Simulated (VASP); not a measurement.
Input of a VASP 6.6.1 run:

Contents of INCAR:

```
ALGO = Normal ; EDIFF = 1E-6
EDIFFG = -0.02 ; ENCUT = 600
GGA = PE ; IBRION = 2
ISIF = 3 ; ISMEAR = -1
IVDW = 11 ; LASPH = True
LCHARG = False ; LREAL = False
LWAVE = False ; NELM = 60
NSW = 40 ; PREC = Accurate
SIGMA = 0.05
```

The input KPOINTS:

```
k-points
0
Gamma
  6 6 6
```

The input POSCAR:

```
Cu2O
1.0
    4.2600000000      0.0000000000      0.0000000000
    0.0000000000      4.2600000000      0.0000000000
    0.0000000000      0.0000000000      4.2600000000
Cu O
4 2
Direct
    0.7500000000      0.2500000000      0.7500000000
    0.7500000000      0.7500000000      0.2500000000
    0.2500000000      0.7500000000      0.7500000000
    0.2500000000      0.2500000000      0.2500000000
    0.5000000000      0.5000000000      0.5000000000
    0.0000000000      0.0000000000      0.0000000000
```

Potentials or basis: VASP PAW PBE potentials, release 64 (Cu, O).

Launch:

```sh
$ cat potpaw_PBE.64/Cu/POTCAR potpaw_PBE.64/O/POTCAR > POTCAR
$ mpirun -np 1 vasp_std > vasp.out
```

Predict the space group after relaxing (to 0.05 Å).

Pn-3m (No. 224).

What does it give for the band gap on the k mesh?

0.52 eV, direct.

Final structure:
```
CELL_PARAMETERS angstrom
4.27168 0.00000 0.00000
0.00000 4.27168 0.00000
0.00000 0.00000 4.27168
ATOMIC_POSITIONS crystal
Cu 0.75000 0.25000 0.75000
Cu 0.75000 0.75000 0.25000
Cu 0.25000 0.75000 0.75000
Cu 0.25000 0.25000 0.25000
O 0.50000 0.50000 0.50000
O 0.00000 0.00000 0.00000
```

A k mesh can miss the band edges. A hybrid or GW would open this gap; PBE tends to underestimate it.

The PBE+D3 cell relaxation behind this (6 atoms in its input) took 97 s on one MPI rank of Intel Xeon Platinum 8488C (Sapphire Rapids). The host was shared, so the time is rough.
